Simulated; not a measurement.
Input, command and steps of a relaxation.

```yaml
crystal:
  lattice:
    - [3.5808642132, 0.0, 0.0]
    - [-1.7904321066, 3.1011193761, 0.0]
    - [0.0, 0.0, 14.4414430626]
  atoms:
    - { symbol: Te, position: [0.3333333333, 0.6666666667, 0.8774954727] }
    - { symbol: Te, position: [0.6666666667, 0.3333333333, 0.1225045273] }
    - { symbol: Te, position: [0.6666666667, 0.3333333333, 0.3774954727] }
    - { symbol: Te, position: [0.3333333333, 0.6666666667, 0.6225045273] }
    - { symbol: W, position: [0.3333333333, 0.6666666667, 0.25] }
    - { symbol: W, position: [0.6666666667, 0.3333333333, 0.75] }
basis:
  ecutwfc: 420
kpoints:
  mp_grid: { grid: [9, 9, 2] }
hamiltonian:
  xc: pbe
  dispersion: d3bj
scf:
  occupations: { method: gaussian, width: 0.02 }
output:
  forces: true
  stress: true
  eigenvalues: true
relax:
  adjacent_minimum: "off"
  f_tol: 0.01
  max_steps: 30
  cell: { stress_tol: 0.1, fix: [volume] }
```

```bash
dft run input.yaml --threads 1 --pin off --max-ram 2560MiB --backend cpu --events-out ev --progress --plain --runs-dir out
```

Method: DFT PBE+D3(BJ), scalar-relativistic, plane waves, PAW.

The volume is held at 1.1 times that of the relaxed cell.

Of 6 frames 5 are shown, positions in Å and forces in eV/Å; the SCF threshold varies from step to step. Steps run on the plane waves of an earlier cell, with a Pulay correction in the pressure. The basis is chosen afresh for the last frame, the zero of the energies, and at times for earlier ones too; energy and pressure step there, also at an unchanged geometry. The mark taken_back stands on steps that the optimiser undid.

```xyz
6
Lattice="3.5809 0.0000 0.0000 -1.7904 3.1011 0.0000 0.0000 0.0000 14.4414" Properties=species:S:1:pos:R:3:forces:R:3 pbc="T T T" step=1 free_energy_over_end_meV_per_atom=8.76 pressure_GPa=-5.34
Te    0.0000    2.0674   12.6723    0.0000    0.0000   -0.5229
Te    1.7904    1.0337    1.7691    0.0000    0.0000    0.5229
Te    1.7904    1.0337    5.4516    0.0000    0.0000   -0.5229
Te    0.0000    2.0674    8.9899    0.0000    0.0000    0.5229
W     0.0000    2.0674    3.6104    0.0000    0.0000    0.0000
W     1.7904    1.0337   10.8311    0.0000    0.0000    0.0000
6
Lattice="3.5474 0.0000 0.0000 -1.7737 3.0721 0.0000 0.0000 0.0000 14.7151" Properties=species:S:1:pos:R:3:forces:R:3 pbc="T T T" step=2 free_energy_over_end_meV_per_atom=56.18 pressure_GPa=4.58 taken_back
Te    0.0000    2.0481   12.7496    0.0000    0.0000    1.6996
Te    1.7737    1.0240    1.9655    0.0000    0.0000   -1.6996
Te    1.7737    1.0240    5.3921    0.0000    0.0000    1.6996
Te    0.0000    2.0481    9.3231    0.0000    0.0000   -1.6996
W     0.0000    2.0481    3.6788    0.0000    0.0000    0.0000
W     1.7737    1.0240   11.0363    0.0000    0.0000    0.0000
6
Lattice="3.5478 0.0000 0.0000 -1.7739 3.0725 0.0000 0.0000 0.0000 14.7115" Properties=species:S:1:pos:R:3:forces:R:3 pbc="T T T" step=3 free_energy_over_end_meV_per_atom=0.27 pressure_GPa=-2.88
Te    0.0000    2.0483   12.8578    0.0000    0.0000   -0.1049
Te    1.7739    1.0242    1.8537    0.0000    0.0000    0.1049
Te    1.7739    1.0242    5.5021    0.0000    0.0000   -0.1049
Te    0.0000    2.0483    9.2094    0.0000    0.0000    0.1049
W     0.0000    2.0483    3.6779    0.0000    0.0000    0.0000
W     1.7739    1.0242   11.0336    0.0000    0.0000    0.0000
6
Lattice="3.5523 0.0000 0.0000 -1.7761 3.0764 0.0000 0.0000 0.0000 14.6748" Properties=species:S:1:pos:R:3:forces:R:3 pbc="T T T" step=4 free_energy_over_end_meV_per_atom=0.03 pressure_GPa=-2.44
Te    0.0000    2.0509   12.8194    0.0000    0.0000    0.0249
Te    1.7761    1.0255    1.8555    0.0000    0.0000   -0.0249
Te    1.7761    1.0255    5.4819    0.0000    0.0000    0.0249
Te    0.0000    2.0509    9.1929    0.0000    0.0000   -0.0249
W     0.0000    2.0509    3.6687    0.0000    0.0000    0.0000
W     1.7761    1.0255   11.0061    0.0000    0.0000    0.0000
6
Lattice="3.5502 0.0000 0.0000 -1.7751 3.0745 0.0000 0.0000 0.0000 14.6923" Properties=species:S:1:pos:R:3:forces:R:3 pbc="T T T" step=6 free_energy_over_end_meV_per_atom=0.00 pressure_GPa=-2.50
Te    0.0000    2.0497   12.8350    0.0000    0.0000    0.0000
Te    1.7751    1.0248    1.8572    0.0000    0.0000    0.0000
Te    1.7751    1.0248    5.4889    0.0000    0.0000    0.0000
Te    0.0000    2.0497    9.2034    0.0000    0.0000    0.0000
W     0.0000    2.0497    3.6731    0.0000    0.0000    0.0000
W     1.7751    1.0248   11.0192    0.0000    0.0000    0.0000
```

The run took 85 s on 1 thread of Arm Neoverse V1 (shared host), peak memory 0.49 GiB.

Spin–orbit coupling is left out, which can shift energies with elements as heavy as these.